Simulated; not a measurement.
# ThB2Ir3: single point, r2SCAN50 (computed with an electronic-structure code, plane waves, PAW)

```cif
data_structure
_symmetry_space_group_name_H-M 'P 1'
_symmetry_Int_Tables_number 1
_cell_length_a 5.4541
_cell_length_b 5.4541
_cell_length_c 3.2240
_cell_angle_alpha 90.000
_cell_angle_beta 90.000
_cell_angle_gamma 120.000
_cell_volume 83.06
loop_
_atom_site_label
_atom_site_type_symbol
_atom_site_fract_x
_atom_site_fract_y
_atom_site_fract_z
_atom_site_occupancy
Th1 Th 0.00000 0.00000 0.00000 1
B1 B 0.33333 0.66667 0.00000 1
B2 B 0.66667 0.33333 0.00000 1
Ir1 Ir 0.50000 0.00000 0.50000 1
Ir2 Ir 0.50000 0.50000 0.50000 1
Ir3 Ir 0.00000 0.50000 0.50000 1
```

Launched as:

```bash
dft run input.yaml --threads 8 --pin off --max-ram 12288MiB --backend cpu --events-out ev --progress --plain --runs-dir out
```

The input:

```yaml
crystal:
  lattice:
    - [5.4540726503, 0.0, 0.0]
    - [-2.7270363252, 4.7233654693, 0.0]
    - [0.0, 0.0, 3.2239949988]
  atoms:
    - { symbol: Th, position: [0.0, 0.0, 0.0] }
    - { symbol: B, position: [0.3333333333, 0.6666666667, 0.0] }
    - { symbol: B, position: [0.6666666667, 0.3333333333, 0.0] }
    - { symbol: Ir, position: [0.5, 0.0, 0.5] }
    - { symbol: Ir, position: [0.5, 0.5, 0.5] }
    - { symbol: Ir, position: [0.0, 0.5, 0.5] }
basis:
  ecutwfc: 500
  ecutrho_ratio: 4
kpoints:
  mp_grid: { grid: [4, 4, 6] }
hamiltonian:
  xc: r2scan50
scf:
  occupations: { method: gaussian, width: 0.05 }
  n_extra_bands: 16
output:
  forces: true
  stress: true
  eigenvalues: true
  populations: true
  hubbard: { sites: [{ species: Th, l: f }] }
  dos: { projected: true, de: 0.02 }
  write_density: true
  write_potential: true
  elf: true
  volumetric_format: npy
```

Output (shortened):

```
Th: projections on atomic orbitals take those of the free atom [Xe 4f14 5d10] 5f0 6s2 6p6 6d2 7s2, of charge +0.00 (hamiltonian.pseudopotentials.projection_atoms); the dataset's partial waves leave at most 9.8e-5 of an orbital's norm unspanned inside its sphere
scf.n_extra_bands = 16 over 35 filled bands (N_el = 69.0): the run solves 51 bands
Engine: dft, aarch64-unknown-linux-gnu
Crystal: 6 atoms, lattice volume = 83.055 Å³
Basis set: ecut = 500 eV, 2099 PW (Γ), exchange–correlation on 160×160×96 points (64 copies of the dense FFT grid, shifted against one another)
Bands: 51, of which v1, the nominal top of the filled ones, is band 35 counted from 1 (34 counted from 0)
Symmetry: 24 space group operations
Space group: P6/mmm (ITA 191), of the structure as read, at distance tolerance 4.4e-5 Å
k-points: 16 of 96
[…]
Free energy (F): -49379.837864 eV
Frozen-core exchange: fock
Harris-Foulkes:  -49379.837864 eV  (|F-HF|=1.62e-9)
Internal energy: -49379.836257 eV  (E = F + TS)
E sigma→0 (E₀):  -49379.837060 eV
Entropy (-TS):   -0.001607 eV (-0.268 meV/atom)
Fermi energy:    21.201897 eV
--- Forces (eV/Å), atoms counted from 1 ---
  atom   1  Th     0.00000000    -0.00000000     0.00000000
  atom   2  B      0.00000000     0.00000000     0.00000000
  atom   3  B     -0.00000000    -0.00000000     0.00000000
  atom   4  Ir     0.00000000     0.00000000     0.00000000
  atom   5  Ir    -0.00000000    -0.00000000     0.00000000
  atom   6  Ir     0.00000000     0.00000000     0.00000000
--- Stress (GPa, compression-positive) ---
       -5.890976      -0.000000       0.000000
       -0.000000      -5.890976       0.000000
        0.000000       0.000000     -10.244037
  P = ⅓ Tr σ = -7.3420 GPa (-73.420 kbar)
--- Löwdin populations: 6 sites ---
  site symbol       q [e]
     0     Th     11.7914
     1      B      3.6882
     2      B      3.6882
     3     Ir     16.4687
     4     Ir     16.4687
     5     Ir     16.4687
  spilling = 0.006175 (of n_electrons = 69.000000)
--- Occupation matrices: 1 shell (Löwdin-built; ε = 2.00e-2, provisional) ---
  Th0 f_5F: site group D6h (6/mmm)
  Th0 f_5F -      Tr n = 0.2394  λ = 0.023 0.026 0.028 0.028 0.043 0.045 0.045  [7× z3 0.14 E1u(0.29)]
  Tr n, λ and their labels are of the run-group-symmetrised matrices; stabiliser: 48 of 48 elements of G0×{1,Θ} (closed), max defect 1.1e-16 at τ = 4.2e-3
```

In short: gap on the mesh zero (metallic on this mesh); pressure -7.3 GPa; diagonal stress -5.9, -5.9, -10.2 GPa.

Time: 30 s on 8 threads of Arm Neoverse V2, on a shared host, peak memory 2.9 GiB.

Caveats: exact exchange suits metals badly: it thins the states at the Fermi level; filled bands differ between k-points; spin–orbit coupling is left out; stress loosely converged; the mesh of this hybrid run is coarse for a metal.
